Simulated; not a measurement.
What a change of settings does to a run on BePd

The cell is COD entry 9008808, as deposited and not checked against the literature; nothing was relaxed.

First run: DFT, PBE, all-electron LAPW, Dirac equation with spin-orbit coupling.

Command: `dft run input.yaml --threads 1 --pin off --max-ram 2048MiB --backend cpu --events-out ev --progress --plain --runs-dir out` The run took 2 min on 1 thread of Arm Neoverse V1, with other jobs on the host, peak memory 0.56 GiB.

```yaml
crystal:
  lattice:
    - [2.813, 0.0, 0.0]
    - [0.0, 2.813, 0.0]
    - [0.0, 0.0, 2.813]
  atoms:
    - { symbol: Be, position: [0.0, 0.0, 0.0] }
    - { symbol: Pd, position: [0.5, 0.5, 0.5] }
kpoints:
  mp_grid: { grid: [12, 12, 12] }
  band_path:
    path:
      - [0.0, 0.0, 0.0]
      - [0.0, 0.5, 0.0]
      - [0.5, 0.5, 0.0]
      - [0.0, 0.0, 0.0]
      - [0.5, 0.5, 0.5]
      - [0.0, 0.5, 0.0]
      - [0.5, 0.5, 0.5]
      - [0.5, 0.5, 0.0]
    npoints: 5
scf:
  occupations: { method: fermi_dirac, width: 0.08 }
hamiltonian:
  xc: pbe
  pseudopotentials: { kind: all_electron, lapw: { basis_error: 0.001 } }
output:
  forces: true
  stress: true
  eigenvalues: true
magnetization:
  noncollinear: true
  spin_orbit: true
```

Result: converged; pressure 3.06 GPa; no gap on the k mesh; 8 SCF iterations.

Spin polarisation is left out, and whether a magnetic state lies lower isn't shown here.

A second input differs as follows:

```diff
@@ -22,9 +22,10 @@
 scf:
   occupations: { method: fermi_dirac, width: 0.08 }
+  max_iter: 50
 hamiltonian:
   xc: pbe
   pseudopotentials: { kind: all_electron, lapw: { basis_error: 0.001 } }
 output:
-  forces: true
+  Forces: true
   stress: true
   eigenvalues: true
```

**Question.** What is wrong with it, and what does the program do?

**Answer.** The fault is a misspelt key. The run refused before any iteration. The log ends:
```
Error: YAML parse error: error: line 29 column 3: unknown field `Forces`, expected one of write_density, write_potential, write_potential_components, volumetric_format, write_bands, fatbands, populations, hubbard, elf, band_densities, bader, dos, optics, efg, charged_corrections, wannier, polarization, topological_invariants, transmission, current_voltage, crpa, pair_interaction, rpa_energy, embedding, core_levels, xc_energy_on_converged_density, boltztrap, local_orbitals, orbitals, eigenstates, states_by_energy, atomic_orbital_hamiltonian, active_space, given_orbital_levels, support_matrices, forces, stress, cutoff_correction, eigenvalues, band_residual_tolerance, publish_guard_bands
  --> <input>:29:3
   |
27 |   pseudopotentials: { kind: all_electron, lapw: { basis_error: 0.00…
28 | output:
29 |   Forces: true
   |   ^ unknown field `Forces`, expected one of write_density, write_potential, write_potential_components, volumetric_format, write_bands, fatbands, populations, hubbard, elf, band_densities, bader, dos, optics, efg, charged_corrections, wannier, polarization, topological_invariants, transmission, current_voltage, crpa, pair_interaction, rpa_energy, embedding, core_levels, xc_energy_on_converged_density, boltztrap, local_orbitals, orbitals, eigenstates, states_by_energy, atomic_orbital_hamiltonian, active_space, given_orbital_levels, support_matrices, forces, stress, cutoff_correction, eigenvalues, band_residual_tolerance, publish_guard_bands
30 |   stress: true
31 |   eigenvalues: true
   |
```
